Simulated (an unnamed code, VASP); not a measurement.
# One calculation of AlAs, two programs

```
CELL_PARAMETERS angstrom
0.00000 2.83040 2.83040
2.83040 0.00000 2.83040
2.83040 2.83040 0.00000
ATOMIC_POSITIONS crystal
As 0.75000 0.75000 0.75000
Al 0.00000 0.00000 0.00000
```

Alike in both runs: task single point; functional RPBE; k mesh 8 × 8 × 8; occupations gaussian, width 0.05 eV; no spin polarisation.

|  | VASP | unnamed code |
| --- | --- | --- |
| version | VASP 6.6.1 | unnamed code |
| potentials or method | VASP PAW PBE potentials, release 64 (As, Al) | unnamed-code PAW |
| plane-wave cutoff (eV) | 520 | 420 |
| valence electrons in the cell | 8 | 18 |

The unnamed code gave:

- gap on the k mesh at the Fermi level (eV): 1.52
- least direct gap on the mesh (eV): 2.19
- pressure (GPa): 4.2

Question: Which values does VASP return?

Answer: gap on the k mesh at the Fermi level (eV): 1.51; least direct gap on the mesh (eV): 2.19; pressure (GPa): 4.3.

The two sets of potentials don't hold the same shells in valence.

Caveats: the PAW data sets were made with another functional, which shifts forces and pressure a little (VASP); the PAW data sets come from PBE, with cores solved anew for the run's functional, which leaves a small shift of forces and pressure (unnamed code). A k mesh can miss the band edges.

Run times:

|  | VASP | unnamed code |
| --- | --- | --- |
| wall time | not given | 1.5 s |
| run on | 1 core | 2 threads |
| processor | Intel Xeon Platinum 8488C (Sapphire Rapids) | Arm Neoverse N1 |
| launch command | `mpirun -np 1 vasp_std > vasp.out` | `dft run input.yaml --threads 2 --pin off --max-ram 5632MiB --backend cpu --events-out ev --progress --plain --runs-dir out` |

Each time is that of a single run on a shared host, so it is rough. A run may also have computed things that aren't shown. The unnamed code was a development build. These times show the scale of the cost.
